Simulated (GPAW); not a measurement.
Na2Te:

```
CELL_PARAMETERS angstrom
0.00000 3.65700 3.65700
3.65700 0.00000 3.65700
3.65700 3.65700 0.00000
ATOMIC_POSITIONS crystal
Te 0.00000 0.00000 0.00000
Na 0.75000 0.75000 0.75000
Na 0.25000 0.25000 0.25000
```

Base run:

| Quantity | Value |
| --- | --- |
| Program | GPAW 26.7.0 |
| Functional | HSE06 |
| Potentials or basis | GPAW PAW data sets (gpaw-data 1.2.1) |
| Cutoff | 600 eV |
| Basis | pw |
| k mesh | 4 × 4 × 4 |
| Occupations | fermi-dirac, width 0.05 eV |
| Spin | no spin polarisation |

Its results: band gap on the k mesh 2.77 eV, direct.

Problem. The run is repeated on the same cell with these changes: functional from HSE06 to PBE0. What comes out?

Solution. Band gap on the k mesh 3.48 eV, direct.

Caveats: exact exchange converges slowly with the k mesh, and this mesh is small; spin-orbit coupling is left out, which moves the levels of the heavy elements.

A k mesh can miss the band edges.

Not every run made on this cell is shown here.

Wall-clock times with 3 atoms in the input: HSE06 single point, 11 min on 8 MPI ranks of AMD EPYC 7B13 (Zen 3); PBE0 single point, 15 min on 8 MPI ranks of Arm Neoverse V2. Each time covers all that its run computed. The hosts were shared, so the times are rough.
